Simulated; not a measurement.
The cell is COD entry 1523972, as deposited and not checked against the literature; nothing was relaxed.

Input and log of a run on ScCu: DFT, PBE, all-electron LAPW, scalar-relativistic.

```yaml
crystal:
  lattice:
    - [3.256, 0.0, 0.0]
    - [0.0, 3.256, 0.0]
    - [0.0, 0.0, 3.256]
  atoms:
    - { symbol: Sc, position: [0.5, 0.5, 0.5] }
    - { symbol: Cu, position: [0.0, 0.0, 0.0] }
kpoints:
  mp_grid: { grid: [11, 11, 11] }
  band_path:
    path:
      - [0.0, 0.0, 0.0]
      - [0.0, 0.5, 0.0]
      - [0.5, 0.5, 0.0]
      - [0.0, 0.0, 0.0]
      - [0.5, 0.5, 0.5]
      - [0.0, 0.5, 0.0]
      - [0.5, 0.5, 0.5]
      - [0.5, 0.5, 0.0]
    npoints: 8
scf:
  occupations: { method: fermi_dirac, width: 0.05 }
hamiltonian:
  xc: pbe
  pseudopotentials: { kind: all_electron, lapw: { basis_error: 0.0005 } }
output:
  forces: true
  stress: true
  eigenvalues: true
  populations: true
  dos: { projected: true, de: 0.2, e_range: [-14, 8] }
```

What the program printed:

```
Sc: projections on atomic orbitals take those of the free atom 1s2 2s2 2p6 3s2 3p6 3d1 4s2, of charge +0.00 (hamiltonian.pseudopotentials.projection_atoms)
Cu: projections on atomic orbitals take those of the free atom 1s2 2s2 2p6 3s2 3p6 3d10 4s1, of charge +0.00 (hamiltonian.pseudopotentials.projection_atoms)
LAPW: plane waves up to 8.062 Å⁻¹, error target 5.0e-4 eV per atom; small_component_spin mean_spin; Sc in spheres of 1.399 Å, 11 of its electrons in bands, Dirac shells []; Cu in spheres of 1.421 Å, 19 of its electrons in bands, Dirac shells []
Engine: dft
Pseudopotentials: kind: all_electron
Pseudopotential: Sc, LAPW, valence charge 11, Koelling and Harmon's equation, gaussian nucleus
Pseudopotential: Cu, LAPW, valence charge 19, Koelling and Harmon's equation, gaussian nucleus
Functional definition: PBE
  parameter kappa = 0.804
  parameter beta = 0.06672455060314922
  exchange = pbe_x(kappa = kappa, mu = beta*pi^2/3)
  correlation = pbe_c(beta = beta)
Crystal: 2 atoms, lattice volume = 34.519 Å³
Basis set: ecut = 247.603743365452 eV, 305 PW (Γ), exchange–correlation at level 2
Bands: 19, of which v1, the nominal top of the filled ones, is band 15 counted from 1 (14 counted from 0)
Symmetry: 48 space group operations
Space group: Pm-3m (ITA 221), of the structure as read, at distance tolerance 3.3e-5 Å
k-points: 56 of 1331
Non-local potential: Sc, projectors of the file, none
Non-local potential: Cu, projectors of the file, none
Initial density: superposition of atomic densities (chi_scale 0.1, normalization cell, long waves kept (reshape's long-wave potential 0.00 eV rms))
Initial wavefunctions: plane waves of lowest kinetic energy (no species holds an atomic orbital)
Functional: x = pbe(κ = 0.804, μ = 0.2195149727645171), c = pbe(β = 0.06672455060314922)
iter 1 solved again at ethr=8.92e-3 eV; its pass at ethr=1.00e-1 eV (dr2=2.68e0 eV) is discarded
SCF iter   1: F=—  HF=-65832.838863 eV  |F-HF|=—  |Δ(HF+E_count)|=         —  Δρ=7.03e-2  dr2=2.68e0  ethr=8.92e-3  ⟨swp⟩=2.0  Hψ=7397  notcnv=0
preconditioner: auto → none  [metal: Δε(μ)=0.071 eV  Ē_g=3.644 eV  σ=0.050 eV  W_gap=0.33  n_scr=6 (ndim 8)  ℏωp=23.6 eV  f_vac=0.000  D(μ)=2.01/eV (n_scr^D=18)  sad-step TF]
SCF iter   2: F=—  HF=-65848.678780 eV  |F-HF|=—  |Δ(HF+E_count)|=    1.58e1  Δρ=7.40e-2  dr2=3.51e0  ethr=8.92e-3  ⟨swp⟩=3.0  Hψ=3907  notcnv=0
SCF iter   3: F=—  HF=-65835.614359 eV  |F-HF|=—  |Δ(HF+E_count)|=    1.31e1  Δρ=5.39e-2  dr2=1.94e0  ethr=8.92e-3  ⟨swp⟩=2.0  Hψ=3409  notcnv=0
iter 4 solved again at ethr=2.59e-4 eV; its pass at ethr=6.48e-3 eV (dr2=7.77e-2 eV) is discarded
SCF iter   4: F=—  HF=-65830.441987 eV  |F-HF|=—  |Δ(HF+E_count)|=    5.17e0  Δρ=1.06e-2  dr2=7.76e-2  ethr=2.59e-4  ⟨swp⟩=2.0  Hψ=5757  notcnv=0
SCF iter   5: F=—  HF=-65830.433821 eV  |F-HF|=—  |Δ(HF+E_count)|=   8.17e-3  Δρ=2.05e-3  dr2=1.72e-3  ethr=2.59e-4  ⟨swp⟩=2.1  Hψ=3374  notcnv=0
SCF iter   6: F=—  HF=-65830.419288 eV  |F-HF|=—  |Δ(HF+E_count)|=   1.45e-2  Δρ=1.07e-3  dr2=3.26e-4  ethr=5.74e-6  ⟨swp⟩=3.0  Hψ=3553  notcnv=0
SCF iter   7: F=—  HF=-65830.418246 eV  |F-HF|=—  |Δ(HF+E_count)|=   1.04e-3  Δρ=5.87e-4  dr2=2.26e-4  ethr=1.09e-6  ⟨swp⟩=2.5  Hψ=3202  notcnv=0
SCF iter   8: F=—  HF=-65830.418099 eV  |F-HF|=—  |Δ(HF+E_count)|=   1.47e-4  Δρ=1.95e-4  dr2=2.72e-5  ethr=7.52e-7  ⟨swp⟩=2.0  Hψ=3172  notcnv=0
SCF iter   9: F=—  HF=-65830.418087 eV  |F-HF|=—  |Δ(HF+E_count)|=   1.13e-5  Δρ=4.97e-5  dr2=1.65e-6  ethr=9.06e-8  ⟨swp⟩=2.0  Hψ=3173  notcnv=0
SCF iter  10: F=—  HF=-65830.418086 eV  |F-HF|=—  |Δ(HF+E_count)|=   1.28e-6  Δρ=6.41e-6  dr2=2.61e-8  ethr=5.50e-9  ⟨swp⟩=2.0  Hψ=3170  notcnv=0
SCF iter  11: F=-65830.418086 eV  HF=-65830.418086 eV  |F-HF|=1.32e-9  |Δ(HF+E_count)|=   2.85e-8  Δρ=5.31e-7  dr2=1.79e-10  ethr=8.69e-11  ⟨swp⟩=2.2  Hψ=3184  notcnv=0
SCF 1 converged in 11 iterations: F = -65830.418086 eV  dr2 = 1.79e-10
NSCF: frozen V_eff on 57 k-points
SCF converged after 11 iterations
Free energy (F): -65830.418086 eV
Harris-Foulkes:  -65830.418086 eV  (|F-HF|=1.32e-9)
Internal energy: -65830.404179 eV  (E = F + TS)
E sigma→0 (E₀):  -65830.411133 eV
Entropy (-TS):   -0.013907 eV (-6.954 meV/atom)
Fermi energy:    12.800866 eV
--- Per-component energies (eV) ---
  E_band       = -574.943751
  E_kinetic    = 66785.708531
  E_xc         = -2903.650940
  E_electrostatic = -129712.461770  (all electrons and nuclei)
  E_smearing   = -0.013907  (= −TS)
  E_closure    = 0.000000  (closes the sum)
  E_atoms      = -65821.526251  (free atoms, spherical and without spin; not in F)
  Σ components = -65830.418086   (vs F -65830.418086, Δ=0.00e0)
  Basis errors (estimates in eV, not in F): energy 9.8e-5 per atom: plane waves 7.8e-5 (4.0e-5 summed), levels above the bands 3.0e-35, relativity 8.2e-9, radial functions 2.0e-5, core shells 3.9e-7; eigenvalues (radial functions only) 8.3e-7; not estimated: angular momenta, meshes, grids; target (lapw.basis_error) 5.0e-4; muffin-tin radii Sc 1.399 Å, Cu 1.421 Å
--- Forces (eV/Å), atoms counted from 1 ---
  atom   1  Sc    -0.00000000     0.00000000     0.00000000
  atom   2  Cu    -0.00000000     0.00000000     0.00000000
  max |Σ_I F_I| component: 3.22e-30 eV/Å
--- Stress (GPa, compression-positive) ---
        0.185365      -0.000000       0.000000
       -0.000000       0.185365       0.000000
        0.000000       0.000000       0.185365
  P = ⅓ Tr σ = 0.1854 GPa (1.854 kbar)
--- Band table (eV; the first three rows and the last of 56) ---
  k-point 0: bands = ["-100.1772", "-57.5351", "-57.5351", "-57.5351", "-36.9096", "-15.4224", "-15.4224", "-15.4224", "5.7113", "8.9945", "8.9945", "9.8485", "9.8485", "9.8485", "13.3368", "13.3368", "15.9554", "15.9554", "15.9554"]
  k-point 1: bands = ["-100.1772", "-57.5353", "-57.5351", "-57.5351", "-36.9079", "-15.4411", "-15.4208", "-15.4208", "5.8457", "9.0243", "9.0309", "9.8392", "9.8392", "9.8563", "13.3211", "13.3276", "15.7337", "15.7337", "15.9482"]
  k-point 2: bands = ["-100.1772", "-57.5358", "-57.5350", "-57.5350", "-36.9034", "-15.4910", "-15.4168", "-15.4168", "6.2394", "9.1065", "9.1279", "9.8145", "9.8145", "9.8772", "13.2061", "13.2772", "15.2579", "15.2579", "15.9289"]
  k-point 55: bands = ["-100.1770", "-57.5371", "-57.5371", "-57.5371", "-36.8489", "-15.5899", "-15.5895", "-15.5895", "9.3611", "9.3848", "9.3848", "10.1442", "10.1442", "11.1973", "11.4727", "11.4727", "16.1677", "16.4943", "16.4943"]
--- Löwdin populations: 2 sites ---
  site symbol       q [e]
     0     Sc     20.9235
     1     Cu     28.7531
  spilling = 0.006469 (of n_electrons = 50.000000)
```

Time and hardware: the run behind this (2 atoms in its input) needed 19 s of wall time on one thread (processor not recorded). The program was a development build.
